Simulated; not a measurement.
Strain response of Hf3N2

Theory: DFT PBE, scalar-relativistic, plane waves, PAW. (420 eV cutoff, 12×12×12 k-mesh, Gaussian smearing of 0.10 eV, no spin polarisation)

Starting point, cell and atoms relaxed:

```yaml
crystal:
  lattice:
    - [1.61276, 0.93113, 7.79565]
    - [-1.61276, 0.93113, 7.79565]
    - [0.00000, -1.86226, 7.79565]
  atoms:
    - { symbol: Hf, position: [0.77929, 0.77929, 0.77929] }
    - { symbol: Hf, position: [0.22071, 0.22071, 0.22071] }
    - { symbol: Hf, position: [0.00000, 0.00000, 0.00000] }
    - { symbol: N, position: [0.61149, 0.61149, 0.61149] }
    - { symbol: N, position: [0.38851, 0.38851, 0.38851] }
```

Deformation: biaxial strain in the a-b plane, with the length and tilt of c and the atoms relaxed, all within the symmetry that the strain leaves. Energies are extrapolated to zero smearing.

Spin–orbit coupling is left out, which can shift energies with elements as heavy as these.

```csv
strain (%),ΔE (meV/atom),a (Å),b (Å),c (Å)
-6.0,150.4,7.534,7.534,7.697
-4.0,65.8,7.694,7.694,7.796
-2.0,16.0,7.855,7.855,7.902
+0.0,0.0,8.015,8.015,8.015
+2.0,14.6,8.175,8.175,8.128
+4.0,55.2,8.336,8.336,8.236
```

Question: What stiffness (1/V) d²E/dε² at zero strain does a cubic fit over all points give?

Answer: A cubic fit gives (1/V) d²E/dε² = 857 GPa at zero strain (twice the biaxial modulus).

Question: How does the free axis c answer a small strain?

Answer: Between the innermost points its strain is 0.71 times the applied one.

Wall times with 5 atoms in the input, where recorded: PBE single point, 19 s on one thread of Intel Xeon 6975P-C (Granite Rapids); PBE cell relaxation (5 runs), 3.4 to 4.7 min each on one thread of AMD EPYC 9R45 (Zen 5). Launch command: `dft run input.yaml --threads 1 --pin off --max-ram 2560MiB --backend cpu --events-out ev --progress --plain --runs-dir out`. Each time covers all that its run computed. The hosts were shared with other jobs. The program was a development build.
